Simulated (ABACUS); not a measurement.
# Na (Im-3m) in ABACUS: settings compared, part 2 of 2

ABACUS 3.10.1. Earlier steps stand in the parts before.

## 3. Relaxation of cell and atoms, LDA-PW92

Input file INPUT:

```
INPUT_PARAMETERS
suffix              Na
calculation         cell-relax
basis_type          pw
pseudo_dir          ./
symmetry            1
dft_functional      LDA_X+LDA_C_PW
ecutwfc             89
pseudo_rcut         10
nspin               1
nbands              9
ks_solver           dav
smearing_method     fd
smearing_sigma      0.00367493
scf_thr             1e-08
scf_nmax            100
mixing_type         broyden
mixing_beta         0.7
cal_force           1
cal_stress          1
relax_nmax          60
force_thr_ev        0.01
relax_method        cg
out_stru            1
stress_thr          0.2
kpar                4
```

Input file STRU:

```
ATOMIC_SPECIES
Na 22.9898 Na.upf

LATTICE_CONSTANT
1.8897261246

LATTICE_VECTORS
-2.1410000000 2.1410000000 2.1410000000
2.1410000000 -2.1410000000 2.1410000000
2.1410000000 2.1410000000 -2.1410000000

ATOMIC_POSITIONS
Direct

Na
0.0
1
0.0000000000 0.0000000000 0.0000000000 1 1 1
```

Input file KPT:

```
K_POINTS
0
Gamma
7 7 7 0 0 0
```

Potentials or basis: PseudoDojo NC SR 0.4.1 LDA standard, plane waves.

Started as:

```console
> OMP_NUM_THREADS=1 mpirun -np 4 abacus > log
```

running log:

```text
ABACUS v3.10.1

               Atomic-orbital Based Ab-initio Computation at UStc

 ------------------------------------------------------------------------------------

 READING GENERAL INFORMATION
                           global_out_dir = OUT.Na/
                           global_in_card = INPUT
                               pseudo_dir = ./
                              orbital_dir =
                                    DSIZE = 4
                                    GSIZE = 1

 READING UNITCELL INFORMATION
                                    ntype = 1
                  lattice constant (Bohr) = 1.88973
              lattice constant (Angstrom) = 1

 READING ATOM TYPE 1
                               atom label = Na
                      L=0, number of zeta = 1
                      L=1, number of zeta = 1
                      L=2, number of zeta = 1
             number of atom for this type = 1

                        TOTAL ATOM NUMBER = 1
DIRECT COORDINATES
    atom                   x                   y                   z     mag                  vx                  vy                  vz
taud_Na1            0.0000000000        0.0000000000        0.0000000000  0.0000        0.0000000000        0.0000000000        0.0000000000

                          Volume (Bohr^3) = 264.915
                             Volume (A^3) = 39.2563

 Lattice vectors: (Cartesian coordinate: in unit of a_0)
               -2.141              +2.141              +2.141
               +2.141              -2.141              +2.141
               +2.141              +2.141              -2.141
 Reciprocal vectors: (Cartesian coordinate: in unit of 2 pi/a_0)
                   +0           +0.233536           +0.233536
            +0.233536                  +0           +0.233536
            +0.233536           +0.233536                  +0
 The esolver type has been set to : ksdft_pw

                PAO radial cut off (Bohr) = 10

 Read in pseudopotential file is Na.upf
                     pseudopotential type = NC
          exchange-correlation functional = SLAPWNOGXNOGC
                 nonlocal core correction = 0
                        valence electrons = 9
                                     lmax = 1
                           number of zeta = 3
                     number of projectors = 4
                           L of projector = 0
                           L of projector = 0
                           L of projector = 1
                           L of projector = 1
 XC functional updated to : LDA_X+LDA_C_PW
          exchange-correlation functional = LDA_X+LDA_C_PW
     initial pseudo atomic orbital number = 5
[... 60 lines left out ...]
                     BRAVAIS LATTICE NAME = 02. Cubic I (body-centered)
                                    ibrav = 2
                                    IBRAV = 2
                                  BRAVAIS = BODY CENTERED CUBIC
                       LATTICE CONSTANT A = 4.282
Original cell was already a primitive cell.
                        ROTATION MATRICES = 48
              PURE POINT GROUP OPERATIONS = 48
                   SPACE GROUP OPERATIONS = 48
                              POINT GROUP = O_h
               POINT GROUP IN SPACE GROUP = O_h

 SETUP K-POINTS
                                    nspin = 1
                   Input type of k points = Monkhorst-Pack(Gamma)
                                   nkstot = 343
                       right hand lattice = 1
(for reciprocal lattice: )
                             BRAVAIS TYPE = 3
                     BRAVAIS LATTICE NAME = 03. Cubic F (face-centered)
                                    ibrav = 3
                       right hand lattice = 1
(for k-lattice: )
                             BRAVAIS TYPE = 3
                     BRAVAIS LATTICE NAME = 03. Cubic F (face-centered)
                                    ibrav = 3
                       right hand lattice = 1
                        ROTATION MATRICES = 48
                               nkstot_ibz = 20
K-POINTS REDUCTION ACCORDING TO SYMMETRY
     IBZ    DIRECT_X    DIRECT_Y    DIRECT_Z  WEIGHT  ibz2bz
       1  0.00000000  0.00000000  0.00000000  0.0029       0
       2 -0.14285714  0.14285714  0.00000000  0.0350       1
       3 -0.28571429  0.28571429  0.00000000  0.0350       2
       4 -0.42857143  0.42857143  0.00000000  0.0350       3
       5 -0.14285714 -0.14285714  0.28571429  0.0700       8
       6 -0.14285714 -0.28571429  0.42857143  0.1399       9
[... 12 lines left out ...]
      19  0.42857143  0.42857143  0.42857143  0.0233     130
      20 -0.42857143  0.42857143  0.42857143  0.0175     172

                               nkstot now = 20
[... K-POINTS DIRECT COORDINATES: 20 rows ...]

           k-point number in this process = 5
       minimum distributed K point number = 5
[... stars of the k points ...]

[... K-POINTS CARTESIAN COORDINATES: 5 rows ...]

[... K-POINTS DIRECT COORDINATES: 5 rows ...]

 SETUP PLANE WAVES FOR WAVE FUNCTIONS
     energy cutoff for wavefunc (unit:Ry) = 89
              fft grid for wave functions = [ 45, 45, 45 ]
                    number of plane waves = 4321
                         number of sticks = 363

 PARALLEL PW FOR WAVE FUNCTIONS
     PROC   COLUMNS(POT)             PW
        1            363           4321
 --------------- sum -------------------
        1            363           4321

 SETUP NONLOCAL PSEUDOPOTENTIALS IN PLANE WAVE BASIS
 Na non-local projectors:
 projector 1 L=0
 projector 2 L=0
 projector 3 L=1
 projector 4 L=1
      TOTAL NUMBER OF NONLOCAL PROJECTORS = 8

 Init Non-Local PseudoPotential table :
 Init Non-Local-Pseudopotential done.

                                     npwx = 3781

 Make real space PAO into reciprocal space.
       max mesh points in Pseudopotential = 1001
     dq(describe PAO in reciprocal space) = 0.01
                                    max q = 1894

 number of pseudo atomic orbitals for Na is 3
WARNING: norm of atomic wavefunction # 3 of atomic type Na is 0.997231, renormalized

 -------------------------------------------
 STEP OF RELAXATION : 1
 -------------------------------------------
                                 init_chg = atomic

 PW ALGORITHM --------------- ION=   1  ELEC=   1--------------------------------
 Notice: Threshold on eigenvalues was too large.
 hsover_error=0.09 > DRHO=0.000805749
 Origin diag ethr = 0.01
 New diag ethr = 8.95277e-06
[... 434 lines left out ...]
 Largest gradient in stress is 0.000225 kbar.
 Threshold is 0.200000 kbar.

 Relaxation is converged!

 --------------------------------------------
 !FINAL_ETOT_IS -1241.2331437548809845 eV
 --------------------------------------------
```

What came out:

- Free energy: -1241.2331 eV
- Relaxed volume: 33.28 Å³/atom
- Relaxed cell: a = 3.510 Å, b = 3.510 Å, c = 3.510 Å, α = 109.47°, β = 109.47°, γ = 109.47°
- Space group after relaxing (to 0.05 Å): Im-3m (No. 229)
- Energy gained by relaxing: 23.6 meV/atom
- Ionic steps: 4
- Pressure after relaxing: 0.0 GPa
- Band gap on the k mesh: none (metal or under the smearing width)

Step by step:
| step | energy change (eV) | largest force (eV/Å) | pressure (GPa) | volume (Å³) |
| --- | --- | --- | --- | --- |
| 1 | 0.0000 | 0.0000 | -1.12 | 39.26 |
| 2 | -0.0100 | 0.0000 | -0.90 | 37.66 |
| 3 | -0.0234 | 0.0000 | -0.12 | 33.79 |
| 4 | -0.0236 | 0.0000 | 0.00 | 33.28 |

Final structure:
```
CELL_PARAMETERS angstrom
-2.02637 2.02637 2.02637
2.02637 -2.02637 2.02637
2.02637 2.02637 -2.02637
ATOMIC_POSITIONS crystal
Na 0.00000 0.00000 0.00000
```

Levels at points of the mesh, in eV from the Fermi level:
```tsv
k point	band 3	band 4	band 5	band 6	band 7	band 8
(0.00, 0.00, 0.00)	-24.83	-24.83	-3.45	12.46	12.46	12.46
```

Caveat: the volume moved by over 15 %; the volume moved by -15 % from the deposited cell, more than functionals usually miss.

## 4. Single point, TASK

Input file INPUT:

```
INPUT_PARAMETERS
suffix              Na
calculation         scf
basis_type          pw
pseudo_dir          ./
symmetry            1
dft_functional      MGGA_X_TASK+LDA_C_PW
ecutwfc             103
pseudo_rcut         10
nspin               1
nbands              15
ks_solver           dav
smearing_method     fd
smearing_sigma      0.00367493
scf_thr             1e-08
scf_nmax            100
mixing_type         broyden
mixing_beta         0.7
cal_force           1
cal_stress          1
mixing_tau          1
out_chg             1
kpar                4
```

Input file STRU:

```
ATOMIC_SPECIES
Na 22.9898 Na_ONCV_PBE-1.2.upf

LATTICE_CONSTANT
7.0077106546

LATTICE_VECTORS
-0.5773502692 0.5773502692 0.5773502692
0.5773502692 -0.5773502692 0.5773502692
0.5773502692 0.5773502692 -0.5773502692

ATOMIC_POSITIONS
Cartesian

Na
0.0
1
0.0000000000 0.0000000000 0.0000000000 1 1 1
```

Input file KPT:

```
K_POINTS
0
Gamma
6 6 6 0 0 0
```

Potentials or basis: SG15 ONCV 1.2 PBE, plane waves.

Started as:

```console
> OMP_NUM_THREADS=1 mpirun -np 4 abacus > log
```

Results (log left out):

```yaml
Free_energy: -1148.1661 eV
Pressure: -63.1 GPa
Band_gap_on_the_k_mesh: none (metal or under the smearing width)
```

Levels at points of the mesh, in eV from the Fermi level:
```tsv
k point	band 2	band 3	band 4	band 5	band 6	band 7	band 8
(0.00, 0.00, 0.00)	-29.92	-29.92	-29.92	-4.48	16.93	16.93	16.93
(0.50, 0.50, 0.00)	-29.96	-29.93	-29.92	0.66	2.31	11.34	13.17
(0.50, 0.50, 0.50)	-29.95	-29.95	-29.95	5.46	5.46	7.55	7.55
```

Caveat: the pressure on the cell as given is tens of GPa; the potentials were made for another functional, which shifts forces and pressure.

## 5. The runs side by side

```tsv
task	level	potentials or basis	cell	k mesh	cutoff (eV)	max steps of the relaxation	force threshold	optimiser	stress threshold	gap on the mesh (eV)	pressure (GPa)
single point	LDA-PW92	PseudoDojo NC SR 0.4.1 LDA standard, plane waves	as given	7 × 7 × 7	1211	-	-	-	-	none	-1.1
relaxation of cell and atoms	LDA-PW92	PseudoDojo NC SR 0.4.1 LDA standard, plane waves	relaxed	7 × 7 × 7	1211	60	0.01 eV/Å	cg	0.2 kbar	none	0.0
single point	TASK	SG15 ONCV 1.2 PBE, plane waves	as given	6 × 6 × 6	1401	-	-	-	-	none	-63.1
```

Alike in all rows: no spin polarisation; smearing fermi-dirac 0.05 eV.

Caveats: the volume moved by over 15 % (some runs); the volume moved by -15 % from the deposited cell, more than functionals usually miss (some runs); the pressure on the cell as given is tens of GPa (some runs); the potentials were made for another functional, which shifts forces and pressure (some runs).

Total energies depend on the potentials used, so only differences within one code and one set of settings carry meaning.
